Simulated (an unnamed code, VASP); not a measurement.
## Two plane-wave programs on TiSi

```xyz
2
Lattice="3.8489 0.0000 0.0000 0.0000 1.8305 2.1676 0.0000 -1.8305 2.1676" Properties=species:S:1:pos:R:3 pbc="T T T"
Ti    0.0000    0.0000    0.1944
Si    1.9245    0.0000    2.4133
```

Change from the starting cell: volume scaled by 1.04.

Alike in both runs: task single point; functional PBEsol; k mesh 7 × 10 × 10; occupations fermi-dirac, width 0.05 eV; no spin polarisation.

|  | VASP | unnamed code |
| --- | --- | --- |
| version | VASP 6.6.1 | unnamed code |
| potentials or method | VASP PAW PBE potentials, release 64 (Ti_sv, Si) | unnamed-code PAW |
| plane-wave cutoff (eV) | 520 | 420 |
| valence electrons in the cell | 16 | 16 |

```csv
,VASP,unnamed code,unnamed code less VASP
gap on the k mesh at the Fermi level (eV),none,none,-
pressure (GPa),-9.1,-9.1,-0.07
largest component of the traceless stress (GPa),0.11,0.07,-0.038
rms of the force components (eV/Å),0.017,0.017,-0.0003
```

Atom by atom the forces differ by 0.000 eV/Å (rms over components). A gap of «none» marks a metal or a gap that the smearing closes. With one functional, cell and mesh, what is left measures potentials, basis and numerics.

Caveats: the PAW data sets were made with another functional, which shifts forces and pressure a little (VASP); the PAW data sets come from PBE, with cores solved anew for the run's functional, which leaves a small shift of forces and pressure (unnamed code).

Run times:

- unnamed code: 3.1 s of wall time on 1 thread of an Intel Xeon at 2.3 GHz, started by `dft run input.yaml --threads 1 --pin off --max-ram 3584MiB --backend cpu --events-out ev --progress --plain --runs-dir out`.

Each time is that of a single run on a host shared with other jobs, which can slow it. A run may also have computed things that aren't shown. The unnamed code was a development build.
